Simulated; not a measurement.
Band alignment of van der Waals layers

Plane-wave DFT, PBE (D3 dispersion in the geometry where needed), scalar-relativistic PAW potentials, cutoff 420 eV, no spin-orbit coupling; no spin polarisation. Each layer was relaxed alone in vacuum; layers built from a prototype may never have been made or may have a lower form. Levels count down from the vacuum level.

| layer | valence top (eV) | conduction bottom (eV) |
| --- | --- | --- |
| HfS₂ (P-3m1 as a slab, built from a prototype) | 6.34 | 5.13 |
| Te₂Mo (P-6m2 as a slab) | 4.83 | 3.64 |
| SnS₂ (P-3m1 as a slab) | 6.77 | 5.19 |
| SnO (P4/nmm as a slab) | 5.40 | 2.36 |

Task: Line the vacuum levels up. What type is each pair, where do electrons and holes collect, and what gap is left across the pair?

Result:
| pair | type | electrons | holes | highest valence top to lowest conduction bottom (eV) |
| --- | --- | --- | --- | --- |
| HfS₂ / Te₂Mo | III (broken) | HfS₂ | Te₂Mo | -0.30 |
| HfS₂ / SnS₂ | II (staggered), close call | SnS₂ | HfS₂ | 1.15 |
| HfS₂ / SnO | II (staggered) | HfS₂ | SnO | 0.27 |
| Te₂Mo / SnS₂ | III (broken) | SnS₂ | Te₂Mo | -0.36 |
| Te₂Mo / SnO | I (straddling) | Te₂Mo | Te₂Mo | 1.19 |
| SnS₂ / SnO | II (staggered) | SnS₂ | SnO | 0.21 |

Electrons fall to the conduction band that lies deepest under vacuum, holes rise to the shallowest valence band. Type II parts the carriers (detectors, tunnel transistors once the gap left is small), type I gathers them (emitters), and in type III charge moves over until a dipole builds up, so the rule fails there. It holds best for weak coupling; no stack was computed, and quasiparticle corrections widen the gap of a free layer by about 1 eV or more. That can turn type III into II. A close call has an offset or a gap across the pair under 0.1 eV in size, or puts a carrier in the layer whose edges move out most (as a rule the one with the wider gap) by a margin that the corrections can undo; such pairs can change type.

Spin-orbit coupling, left out, can lift the valence top by a tenth of an eV or more in selenides, tellurides and layers of other heavy elements.

Cost: about 5 core-minutes for the runs cited, on AMD EPYC 7R43 (Zen 3), Intel Xeon Platinum 8175M (Skylake/Cascade Lake), Intel Xeon 6975P-C (Granite Rapids) (shared hosts).